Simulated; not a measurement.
**Pt3In: energy against volume and a worked fit**

Symmetry: Pm-3m, No. 221, cubic system. Conventional cell: a = 3.988 Å, b = 3.988 Å, c = 3.988 Å, α = 90.00°, β = 90.00°, γ = 90.00°. Around Pt (site symmetry 4/mmm) lie 8 Pt at 2.82 Å and 4 In at 2.82 Å. In (site symmetry m-3m) is surrounded by 12 Pt at 2.82 Å.

The cell was scaled at fixed shape and fractions and run with an electronic-structure code, all-electron LAPW, scalar-relativistic; PBEsol, k mesh 7 × 7 × 7 on the cell of 4 atoms, fermi-dirac occupations of 0.05 eV, no spin polarisation, no spin-orbit coupling. Energies are those that the program minimises, any entropy of the smearing included. For a metal such a mesh isn't converged to the digits shown.

```tsv
V (Å³/atom)	energy over the lowest row (meV/atom)
14.9050	52.47
15.2222	23.59
15.5393	6.56
15.8564	0.00
16.1736	2.68
16.4907	?
16.8078	31.49
```

Task: Fit the third-order Birch-Murnaghan form, give V0, B0 and B′, and predict the energy left open.

Result: With y = (V0/V)^(2/3), E = E0 + (9 V0 B0/16) [(y - 1)³ B′ + (y - 1)² (6 - 4y)]. Least squares through the rows shown give V0 = 15.9174 Å³/atom, E0 = -0.16 meV, B0 = 228.2 GPa (1 eV/Å³ = 160.218 GPa) and B′ = 5.28, with a largest miss of 0.01 meV. At V = 16.4907 the form with these constants gives 13.50 meV; the run gave 13.50 meV an atom.

Time and hardware: the PBEsol equation of state behind this (4 atoms in its input) took 2.6 min (wall time) on 2 threads of Arm Neoverse V2. The host was shared with other jobs. The program was a development build.
